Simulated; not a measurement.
The cell is zincblende InSb; cell and atoms were relaxed with r2SCAN. It is cubic, F-43m (No. 216); a = 6.559 Å in the conventional setting, 35.27 Å³ an atom. In has 4 Sb at 2.84 Å; Sb has 4 In at 2.84 Å.

```cif
data_structure
_symmetry_space_group_name_H-M 'F-43m'
_symmetry_Int_Tables_number 216
_cell_length_a 6.5590
_cell_length_b 6.5590
_cell_length_c 6.5590
_cell_angle_alpha 90.000
_cell_angle_beta 90.000
_cell_angle_gamma 90.000
_cell_volume 282.17
loop_
_atom_site_label
_atom_site_type_symbol
_atom_site_symmetry_multiplicity
_atom_site_Wyckoff_symbol
_atom_site_fract_x
_atom_site_fract_y
_atom_site_fract_z
_atom_site_occupancy
In1 In 4 a 0.00000 0.00000 0.00000 1
Sb1 Sb 4 d 0.25000 0.25000 0.75000 1
```

The questions ask for values computed with an electronic-structure code on this geometry. (Simulation; no magnetic order is allowed.)

Given (6×6×6 mesh): r2SCAN gives a direct gap of 0.01 eV at Γ. (This is within a few times the smearing of 0.02 eV, so the filling near the edges can be smeared.)

Question: What does PBE give for the gap (6×6×6 mesh)?

Answer: PBE gives a gap of zero: filled and empty bands touch at Γ.

Question: How does the gap change from r2SCAN to PBE+SOC (6×6×6)?

Answer: PBE+SOC gives a gap of zero: filled and empty bands touch at Γ. Spin-orbit coupling itself accounts for 0.000 eV.

Question: Estimate the gap with HSE06 on 4×4×4.

Answer: With HSE06 the gap is 0.30 eV and direct, at Γ. The gap differs by +0.29 eV from r2SCAN's.

Question: How do these values compare with experiment?

Answer:
Comparison with experiment:
- Gap, measured 0.24 eV: r2SCAN 0.01 (-0.23), PBE no gap, PBE+SOC no gap, HSE06 0.30 (+0.06) eV. Source: 0.24 eV (experimental bulk band gap; literature value quoted for comparison; measurement temperature not stated; quoted in “Electronic Structure and Epitaxy of CdTe Shells on InSb Nanowires”, 2021, arxiv:2111.05126).
Measured gaps include zero-point and thermal shifts, optical ones also the exciton binding, and spin-orbit coupling, which only the levels marked +SOC hold. In such narrow-gap compounds of heavy elements the bands can be inverted, in the sample or in a calculation; the differences are of unsigned gaps, so agreement can be luck. Reports marked as nanostructured, strained, doped, implanted or mixed samples, and transport gaps, were set aside.

Gaps or overlaps of about a tenth of an eV are at the limit of these meshes: between the points read a gap can be smaller or closed.

The meshes of the hybrids are coarse, so their gaps aren't converged to the digits shown.

Run times: 6 timed runs behind this (inputs of 2 atoms) needed 5.2 to 62 s of wall time each (median 11 s), on 2 threads of Arm Neoverse N1. Of these: PBE band structure, 5.2 s; r2SCAN single point, 7 s; PBE relaxation, 8.2 s; r2SCAN relaxation, 20 s; HSE06 single point, 62 s. Launch command: `dft run input.yaml --threads 2 --pin off --max-ram 2211MiB --backend cpu --events-out ev --progress --plain --runs-dir out`. This isn't a like-for-like benchmark. The hosts were shared with other jobs. The program was a development build.
